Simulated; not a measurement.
# TlCu2S2 (Thalcusite) (P1): convergence with k mesh

Aim: find how far k mesh must go before the results for TlCu2S2 (Thalcusite) settle, at r2SCAN+U. This setting moves, with any that are tied to it; all else stays.

Program: an electronic-structure code. These are calculated values, not measurements. Logs are shortened: lines on timing, memory, paths and dates and some standing lists are left out, and cuts for length are marked.

**1. The cell of the first run**

The typed cell holds 5 atoms: a = 7.203 Å, b = 7.203 Å, c = 7.203 Å, α = 149.60°, β = 149.60°, γ = 43.53°.

The cell isn't the ideal one: atoms moved at random, drawn with an rms of 0.05 Å.

**2. With k mesh 2 × 2 × 3**

The input, input.yaml:

```yaml
crystal:
  lattice:
    - [-1.88855, 1.88855, 6.68955]
    - [1.88855, -1.88855, 6.68955]
    - [1.88855, 1.88855, -6.68955]
  atoms:
    - { symbol: Tl, position: [-0.001753, -0.006888, -0.012262] }
    - { symbol: Cu, position: [0.247346, 0.748262, 0.495633] }
    - { symbol: Cu, position: [0.744742, 0.262696, 0.508785] }
    - { symbol: S, position: [0.639079, 0.65553, 0.01333] }
    - { symbol: S, position: [0.358414, 0.354068, -0.006914] }
hamiltonian:
  xc: r2scan
  pseudopotentials: { kind: paw }
  hubbard: { sites: [{ species: Cu, l: d, u_eff: 4.5 }] }
kpoints:
  mp_grid: { grid: [2, 2, 3] }
scf:
  occupations: { method: gaussian, width: 0.05 }
output:
  forces: true
  stress: true
  eigenvalues: true
```

Potentials or basis: built-in PAW.

Command:

```console
$ dft run input.yaml --threads 2 --pin off --max-ram 5632MiB --backend cpu --events-out ev --progress --plain --runs-dir out
```

Output:

```text
Warning: RAYON_NUM_THREADS=2 ignored (pool sized by the plan → 2); use --threads N
basis.fft_grid_basis auto: the FFT boxes are laid along the combinations [[1, 0, 1], [0, 1, 1], [0, 0, 1]] of the cell's own vectors, 3.777, 3.777 and 7.203 Å long. The dense box has 30×30×54 points. Along the cell's own vectors, as sized, it would have 54×54×54, 3.24 times as many. basis.fft_grid_basis: typed keeps the cell's own vectors: state it where this run's energies or levels are differenced outside the engine with another run's, or held beside a run that keeps those vectors.
Tl: projections on atomic orbitals take those of the free atom [Xe 4f14] 5d10 6s2 6p1, of charge +0.00 (hamiltonian.pseudopotentials.projection_atoms); the dataset's partial waves leave at most 3.0e-5 of an orbital's norm unspanned inside its sphere
Cu: projections on atomic orbitals take those of the free atom [Ne] 3s2 3p6 3d10 4s1, of charge +0.00 (hamiltonian.pseudopotentials.projection_atoms); the dataset's partial waves leave at most 2.0e-6 of an orbital's norm unspanned inside its sphere
S: projections on atomic orbitals take those of the free atom [Ne] 3s2 3p4, of charge +0.00 (hamiltonian.pseudopotentials.projection_atoms); the dataset's partial waves leave at most 1.6e-7 of an orbital's norm unspanned inside its sphere
Engine: dft, aarch64-unknown-linux-gnu
Pseudopotentials: kind: paw
Pseudopotential: Tl, paw, valence charge 13, recommended cutoff 500 eV (meta_gga), Tl.paw
Pseudopotential: Cu, paw, valence charge 19, recommended cutoff 500 eV (meta_gga), Cu.paw
Pseudopotential: S, paw, valence charge 6, recommended cutoff 500 eV (meta_gga), S.paw
Functional definition: r2SCAN
  parameter k0 = 0.174
  parameter k1 = 0.065
  parameter a1 = 4.9479
  exchange = r2scan_x(k0 = k0, k1 = k1, a1 = a1)
  correlation = r2scan_c
Crystal: 5 atoms, lattice volume = 95.436 Å³
Basis set: ecut = 500 eV, 2405 PW (Γ), FFT grids on a1+a3, a2+a3, a3, exchange–correlation on 120×120×216 points (64 copies of the dense FFT grid, shifted against one another)
Bands: 38, of which v1, the nominal top of the filled ones, is band 32 counted from 1 (31 counted from 0)
Symmetry: 1 space group operations
Space group: P1 (ITA 1), of the structure as read, at distance tolerance 4.6e-5 Å
k-points: 8 of 12 (time reversal used)
Non-local potential: Tl, projectors of the file, l = 0: 2, l = 1: 2, l = 2: 2, l = 3: 1
Non-local potential: Cu, projectors of the file, l = 0: 3, l = 1: 2, l = 2: 3, l = 3: 1
Non-local potential: S, projectors of the file, l = 0: 2, l = 1: 2, l = 2: 2
PAW form: soft (Blöchl's): semilocal exchange-correlation on the pseudo side does not see the compensation charge
PAW frozen core: Tl, regenerated for the run's functional (the file was generated under x = pbe(κ = 0.804, μ = 0.2195149727645171), c = pbe(β = 0.06672455060314922))
PAW frozen core: Cu, regenerated for the run's functional (the file was generated under x = pbe(κ = 0.804, μ = 0.2195149727645171), c = pbe(β = 0.06672455060314922))
PAW frozen core: S, regenerated for the run's functional (the file was generated under x = pbe(κ = 0.804, μ = 0.2195149727645171), c = pbe(β = 0.06672455060314922))
PAW one-centre angular grid: Tl, 590 points (default); XC on 160 Gauss nodes
PAW one-centre angular grid: Cu, 590 points (default); XC on 160 Gauss nodes
[... 14 lines left out ...]
SCF iter   9: F=—  HF=-26533.204507 eV  |F-HF|=—  |Δ(HF+E_count)|=   3.78e-5  Δρ=3.03e-4  dr2=6.50e-5  dr2_τ=8.06e-7  ethr=4.36e-7  ⟨swp⟩=2.4  Hψ=374  notcnv=0  defer=13
SCF iter  10: F=—  HF=-26533.204491 eV  |F-HF|=—  |Δ(HF+E_count)|=   1.59e-5  Δρ=8.68e-5  dr2=6.32e-6  dr2_τ=4.70e-8  ethr=1.03e-7  ⟨swp⟩=2.0  Hψ=353  notcnv=0  defer=13
SCF iter  11: F=—  HF=-26533.204491 eV  |F-HF|=—  |Δ(HF+E_count)|=   8.21e-7  Δρ=8.99e-6  dr2=1.82e-7  dr2_τ=1.71e-9  ethr=1.00e-8  ⟨swp⟩=2.0  Hψ=393  notcnv=0  defer=13
SCF iter  12: F=-26533.204491 eV  HF=-26533.204491 eV  |F-HF|=9.03e-9  |Δ(HF+E_count)|=   2.23e-8  Δρ=2.41e-6  dr2=1.19e-8  dr2_τ=2.70e-10  ethr=1.59e-10  ⟨swp⟩=8.9  Hψ=1220  notcnv=0
SCF 1 converged in 12 iterations: F = -26533.204491 eV  dr2 = 1.19e-8
SCF converged after 12 iterations
Free energy (F): -26533.204491 eV
Harris-Foulkes:  -26533.204491 eV  (|F-HF|=9.03e-9)
Internal energy: -26533.188400 eV  (E = F + TS)
E sigma→0 (E₀):  -26533.196445 eV
Entropy (-TS):   -0.016090 eV (-3.218 meV/atom)
Fermi energy:    8.687619 eV
--- Per-component energies (eV) ---
  E_band       = -1023.356964
  E_kinetic    = 1145.254624
  E_local      = -13913.785798  (includes V_loc(G=0)·N_el)
  E_nonlocal   = 1188.016241
  E_hartree    = 6227.658340
  E_xc         = -566.973832
  E_vxc        = -589.879745  (∫ρ·V_xc dr)
  E_hubbard    = 0.896956  (on-site DFT+U / exact-exchange correction)
  E_vhub       = -42.285096  (the Hubbard potential's part of the band-sum identity)
  E_paw        = -14784.028297  (= ΣΔE_a)
  E_vpaw       = -1303.935825  (= ΣTr[D̂ρ^β])
  E_aug_tail   = 0.000326  (compensation charges beyond the density's cutoff)
  E_vtau       = 37.950613  (kinetic-family band-sum trace: ∫τ·v_τ [+ j·A + Jᵃ·Aᵃ] dr)
  E_ewald      = -5830.444971
  E_core_change = 0.218012  (= ΣΔE_core)
  E_smearing   = -0.016090  (= −TS)
  E_closure    = -0.000000  (closes the sum)
  Σ components = -26533.204491   (vs F -26533.204491, Δ=0.00e0)
--- Forces (eV/Å), atoms counted from 1 ---
  atom   1  Tl     0.03123177     0.00443378    -0.05594095
  atom   2  Cu     0.07281662    -0.04760381     0.08543656
  atom   3  Cu    -0.08756774     0.06268539     0.01935706
  atom   4  S     -0.19866236    -0.12408362     0.59557706
  atom   5  S      0.18217904     0.10457343    -0.64442216
  max |Σ_I F_I| component: 7.56e-6 eV/Å
--- Stress (GPa, compression-positive) ---
       -0.774116       0.878792      -0.343064
        0.878792      -0.510680      -0.890782
       -0.343064      -0.890782      -2.079880
  P = ⅓ Tr σ = -1.1216 GPa (-11.216 kbar)
--- Band table (eV; the first three rows and the last of 8) ---
  k-point 0: bands = ["-105.9171", "-105.9115", "-61.7979", "-61.7919", "-61.7803", "-61.7716", "-61.7586", "-61.7391", "-5.0078", "-4.1371", "-2.3768", "-2.2567", "-2.1473", "-2.1335", "-2.0982", "1.9133", "3.6067", "3.9786", "4.0116", "4.3630", "4.7114", "5.1669", "5.2325", "5.5562", "5.9968", "6.4188", "6.6693", "7.2284", "7.2809", "8.5078", "8.8056", "8.8181", "11.8907", "14.0434", "14.3321", "15.0572", "15.7311", "15.7714"]
  k-point 1: bands = ["-105.9164", "-105.9134", "-61.7961", "-61.7886", "-61.7805", "-61.7770", "-61.7609", "-61.7377", "-4.2479", "-3.9360", "-2.2277", "-2.1875", "-2.1315", "-2.1274", "-2.1173", "2.8234", "3.7762", "3.9473", "4.4839", "4.7030", "4.9786", "5.0725", "5.1107", "5.3836", "5.5075", "5.5668", "5.6478", "5.7591", "6.7536", "7.1718", "7.8633", "7.9555", "12.7142", "13.0350", "13.2470", "14.1599", "15.0880", "15.5546"]
  k-point 2: bands = ["-105.9152", "-105.9122", "-61.7930", "-61.7898", "-61.7775", "-61.7704", "-61.7589", "-61.7520", "-4.2760", "-4.2166", "-2.2944", "-2.1891", "-2.1242", "-2.1014", "-2.0736", "2.4745", "3.5322", "4.0077", "4.3768", "4.4431", "4.4570", "5.2023", "5.2495", "5.3563", "5.3935", "5.4295", "5.4746", "5.9341", "7.4646", "8.6320", "8.6475", "8.6906", "11.5372", "13.9201", "14.3787", "15.2634", "15.3510", "15.9796"]
  k-point 7: bands = ["-105.9165", "-105.9119", "-61.7938", "-61.7910", "-61.7795", "-61.7725", "-61.7646", "-61.7388", "-4.6021", "-4.2714", "-2.2961", "-2.2111", "-2.1729", "-2.1366", "-2.1059", "2.4007", "3.6280", "3.8363", "4.2425", "4.5686", "4.5891", "4.6672", "5.4772", "5.5731", "5.8273", "5.8808", "6.1806", "6.8318", "7.0647", "8.3909", "8.4578", "8.4888", "12.6548", "13.1842", "14.5845", "14.8922", "15.2452", "15.5882"]
Occupation matrices written to <dir>
```

Wall time 8.4 s (2 threads of Arm Neoverse V2, shared host); peak memory 0.55 GiB.

Results:

```yaml
Free_energy: -26533.2045 eV
Pressure: -1.1 GPa
Largest_force: 0.678 eV/Å
Band_gap_on_the_k_mesh: none (metal or under the smearing width)
```

**3. With k mesh 3 × 3 × 4**

input.yaml, as its differences from that of step 2:

```diff
@@ -16,3 +16,3 @@
 kpoints:
-  mp_grid: { grid: [2, 2, 3] }
+  mp_grid: { grid: [3, 3, 4] }
 scf:
```

Potentials or basis: built-in PAW.

Command:

```console
$ dft run input.yaml --threads 2 --pin off --max-ram 5632MiB --backend cpu --events-out ev --progress --plain --runs-dir out
```

It took 15 s on 2 threads of Arm Neoverse V2, shared host; peak memory 0.59 GiB.

What came out:

| Quantity | Value |
| --- | --- |
| Free energy | -26533.2713 eV |
| Pressure | -1.4 GPa |
| Largest force | 0.543 eV/Å |
| Band gap on the k mesh | none (metal or under the smearing width) |

**4. With k mesh 4 × 4 × 5**

input.yaml, as its differences from that of step 3:

```diff
@@ -16,3 +16,3 @@
 kpoints:
-  mp_grid: { grid: [3, 3, 4] }
+  mp_grid: { grid: [4, 4, 5] }
 scf:
```

Command:

```console
$ dft run input.yaml --threads 2 --pin off --max-ram 5632MiB --backend cpu --events-out ev --progress --plain --runs-dir out
```

Run time: 27 s. Hardware: 2 threads of Arm Neoverse V2, shared host; peak memory 0.69 GiB.

What came out:

* Free energy: -26533.2758 eV
* Pressure: -1.3 GPa
* Largest force: 0.650 eV/Å
* Band gap on the k mesh: none (metal or under the smearing width)

**5. With k mesh 4 × 4 × 6**

input.yaml, as its differences from that of step 4:

```diff
@@ -16,3 +16,3 @@
 kpoints:
-  mp_grid: { grid: [4, 4, 5] }
+  mp_grid: { grid: [4, 4, 6] }
 scf:
```

Command:

```console
$ dft run input.yaml --threads 2 --pin off --max-ram 5632MiB --backend cpu --events-out ev --progress --plain --runs-dir out
```

Wall time 33 s (2 threads of Arm Neoverse V2, shared host); peak memory 0.74 GiB.

Results:

```yaml
Free_energy: -26533.2935 eV
Pressure: -1.3 GPa
Largest_force: 0.652 eV/Å
Band_gap_on_the_k_mesh: none (metal or under the smearing width)
```

**6. With k mesh 5 × 5 × 7**

input.yaml, as its differences from that of step 5:

```diff
@@ -16,3 +16,3 @@
 kpoints:
-  mp_grid: { grid: [4, 4, 6] }
+  mp_grid: { grid: [5, 5, 7] }
 scf:
```

Potentials or basis: built-in PAW.

Command:

```console
$ dft run input.yaml --threads 2 --pin off --max-ram 5632MiB --backend cpu --events-out ev --progress --plain --runs-dir out
```

Run time: 51 s. Hardware: 2 threads of Arm Neoverse V2, shared host; peak memory 0.9 GiB.

Results (log left out):

- Free energy: -26533.3124 eV
- Pressure: -1.4 GPa
- Largest force: 0.606 eV/Å
- Band gap on the k mesh: none (metal or under the smearing width)

**7. With k mesh 7 × 7 × 9**

input.yaml, as its differences from that of step 6:

```diff
@@ -16,3 +16,3 @@
 kpoints:
-  mp_grid: { grid: [5, 5, 7] }
+  mp_grid: { grid: [7, 7, 9] }
 scf:
```

Command:

```console
$ dft run input.yaml --threads 2 --pin off --max-ram 5632MiB --backend cpu --events-out ev --progress --plain --runs-dir out
```

Wall time 1.8 min (2 threads of Arm Neoverse V2, shared host); peak memory 1.5 GiB.

It converged, with:

```yaml
Free_energy: -26533.3068 eV
Pressure: -1.4 GPa
Largest_force: 0.617 eV/Å
Band_gap_on_the_k_mesh: none (metal or under the smearing width)
```

**8. With k mesh 8 × 8 × 11**

input.yaml, as its differences from that of step 7:

```diff
@@ -16,3 +16,3 @@
 kpoints:
-  mp_grid: { grid: [7, 7, 9] }
+  mp_grid: { grid: [8, 8, 11] }
 scf:
```

Command:

```console
$ dft run input.yaml --threads 2 --pin off --max-ram 5632MiB --backend cpu --events-out ev --progress --plain --runs-dir out
```

Wall time 2.8 min (2 threads of Arm Neoverse V2, shared host); peak memory 2.1 GiB.

Results (log left out):

| Item | Value |
| --- | --- |
| Free energy | -26533.3064 eV |
| Pressure | -1.4 GPa |
| Largest force | 0.621 eV/Å |
| Band gap on the k mesh | none (metal or under the smearing width) |

**9. With k mesh 10 × 10 × 14**

input.yaml, as its differences from that of step 8:

```diff
@@ -16,3 +16,3 @@
 kpoints:
-  mp_grid: { grid: [8, 8, 11] }
+  mp_grid: { grid: [10, 10, 14] }
 scf:
```

Potentials or basis: built-in PAW.

Command:

```console
$ dft run input.yaml --threads 2 --pin off --max-ram 5632MiB --backend cpu --events-out ev --progress --plain --runs-dir out
```

Wall time 5.8 min (2 threads of Arm Neoverse V2, shared host); peak memory 3.6 GiB.

Results (log left out):

```yaml
Free_energy: -26533.3076 eV
Pressure: -1.4 GPa
Largest_force: 0.621 eV/Å
Band_gap_on_the_k_mesh: none (metal or under the smearing width)
```

**10. With k mesh 12 × 12 × 16**

input.yaml, as its differences from that of step 9:

```diff
@@ -16,3 +16,3 @@
 kpoints:
-  mp_grid: { grid: [10, 10, 14] }
+  mp_grid: { grid: [12, 12, 16] }
 scf:
```

Command:

```console
$ dft run input.yaml --threads 2 --pin off --max-ram 5632MiB --backend cpu --events-out ev --progress --plain --runs-dir out
```

It took 10 min on 2 threads of Arm Neoverse V2, shared host.

The calculation hadn't finished when its time ran out.

**11. Result**

```
      k mesh  energy less the tightest run, at zero smearing (meV/atom)  pressure (GPa)  largest force (eV/Å)  SCF cycles  CPU time (s)  peak memory (GiB)
   2 × 2 × 3                                                      21.92           -1.12                 0.678          12            16               0.55
   3 × 3 × 4                                                       7.53           -1.42                 0.543          11            29               0.59
   4 × 4 × 5                                                       6.67           -1.25                 0.650          11            54               0.69
   4 × 4 × 6                                                       3.07           -1.30                 0.652          11            66               0.74
   5 × 5 × 7                                                      -0.99           -1.40                 0.606          11           100                0.9
   7 × 7 × 9                                                       0.17           -1.38                 0.617          11           210                1.5
  8 × 8 × 11                                                       0.27           -1.38                 0.621          11           330                2.1
10 × 10 × 14                                                       0.00           -1.38                 0.621          11           690                3.6
12 × 12 × 16                                      timed out after 620 s               -                     -           -             -                  -
```

Against the tightest run, the energy stays within 1 meV/atom from 5 × 5 × 7 on; the pressure stays within 0.1 GPa from 4 × 4 × 6 on; the largest force stays within 0.005 eV/Å from 7 × 7 × 9 on. Meshes of other sizes hit other points, so gaps and Fermi surfaces needn't settle smoothly. The tightest run that finished is the yardstick and may itself not be fully converged.

Caveats: the run has no spin polarisation; U without spin polarisation on a metal has little footing; the PAW data sets come from PBE, with cores solved anew for the run's functional, which leaves a small shift of forces and pressure.
